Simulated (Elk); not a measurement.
**Momentum density of YRh (Pm-3m)**

```
Y Rh
1.0
     3.40700    0.00000    0.00000
     0.00000    3.40700    0.00000
     0.00000    0.00000    3.40700
Y Rh
1 1
Cartesian
  1.7035 1.7035 1.7035
  0.0000 0.0000 0.0000
```

Conventional cell: a = 3.407 Å, b = 3.407 Å, c = 3.407 Å, α = 90.00°, β = 90.00°, γ = 90.00°. Y (atom 1) has 8 Rh at 2.95 Å as nearest neighbours. Around Rh (atom 2) lie 8 Y at 2.95 Å.

Level of theory, where no other is named: LDA, all-electron APW+lo in Elk 11.2.3 with local patches, scalar-relativistic. k mesh 8×8×8, Fermi-Dirac smearing of 0.027 eV, RKmax 7.5. Cell and positions are as listed in the database, not relaxed.

The momentum density of the 28 electrons in bands (cores left out) is summed up to 8 bohr⁻¹ and integrated over planes: J(p) = ∬ ρ(p) d²p⊥, in electrons a cell per bohr⁻¹, impulse approximation, no correlation correction.

Task: What are the directional profiles (Cartesian directions)?

Result: 

| p (bohr⁻¹) | J[100] | J[110] | J[111] |
| --- | --- | --- | --- |
| 0.00 | 10.185 | 10.916 | 10.867 |
| 0.25 | 10.225 | 10.220 | 10.347 |
| 0.50 | 9.228 | 8.968 | 8.999 |
| 0.75 | 7.710 | 7.633 | 7.612 |
| 1.00 | 6.047 | 5.998 | 5.822 |
| 1.25 | 4.409 | 4.379 | 4.384 |
| 1.50 | 3.013 | 3.064 | 3.119 |
| 1.75 | 2.119 | 2.104 | 2.092 |
| 2.00 | 1.547 | 1.516 | 1.497 |
| 2.25 | 1.097 | 1.072 | 1.059 |
| 2.50 | 0.731 | 0.753 | 0.794 |
| 2.75 | 0.528 | 0.546 | 0.534 |
| 3.00 | 0.409 | 0.406 | 0.409 |
| 3.25 | 0.327 | 0.321 | 0.321 |
| 3.50 | 0.256 | 0.260 | 0.258 |
| 3.75 | 0.211 | 0.215 | 0.214 |
| 4.00 | 0.181 | 0.182 | 0.182 |

Task: How many electrons have |p| along the first direction under 4 bohr⁻¹?

Result: Twice the area under J[100] is 26.52 (the cutoff trims the planes, and the coarse grid in p adds an error of a per cent or so) of 28; the rest lies at higher momentum, in the tails that orthogonality to the cores and any tightly bound shells give, or beyond the cutoff.

Keep in mind: this read-out of Elk was held against a second program or published values on a few crystals only; momentum cutoff trims the tails of tight shells; anisotropy of a metal carries mesh noise.

The Elk run behind this (2 atoms in its input, one SCF iteration) needed 66 s on one thread of Arm Neoverse V1. The command was `OMP_NUM_THREADS=1 elk`. The host was shared, so the time is rough.
